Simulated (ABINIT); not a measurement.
A run of ABINIT 10.8.3 (patched build) is set up as follows.

Contents of run.abi:

```
# Pseudopotentials
pp_dirpath "./"
pseudos "Se.upf, Ti.upf, S.upf"

# Structure
acell 3.4882679803 3.4882679802 6.18189375 Angstrom
rprim
     1.0000000000     0.0000000000     0.0000000000
    -0.5000000000     0.8660254038     0.0000000000
     0.0000000000     0.0000000000     1.0000000000
ntypat 3
znucl 34 22 16
natom 3
typat 1 2 3
xred
     0.6666666667     0.3333333333     0.2432106800
     0.3333333333     0.6666666667     0.9859768000
     0.0000000000     0.0000000000     0.7708135100

# Plane-wave basis
ecut 43.0

# k points
kptopt 1
ngkpt 7 7 4
nshiftk 1
shiftk 0.0 0.0 0.0

# Exchange and correlation
ixc -116133

# Bands and occupations
nband 21
occopt 3
tsmear 0.05 eV

# SCF cycle
nstep 100
tolvrs 1.0e-10

# Output
iomode 3
prtwf 0
prtden 0
prteig 0
prtebands 0
prtvol 2
```

Potentials or basis: PseudoDojo NC SR PBEsol v0.4.1 standard.

The run is started by

```sh
$ abinit run.abi > log 2>&1
```

(1) Estimate the band gap on the k mesh.

(2) Estimate the largest force.

(3) Predict the pressure.

Answers

(1) none (metal or under the smearing width).

(2) 0.162 eV/Å.

(3) -2.8 GPa.

Caveat: this functional lacks dispersion, which binds the layers, so the pressure and a relaxed spacing across them are unreliable.

The PBEsol single point behind this (3 atoms in its input) took 3.3 min (wall time) on one thread of AMD EPYC 7R43 (Zen 3). The host was shared with other jobs, which can slow a run.
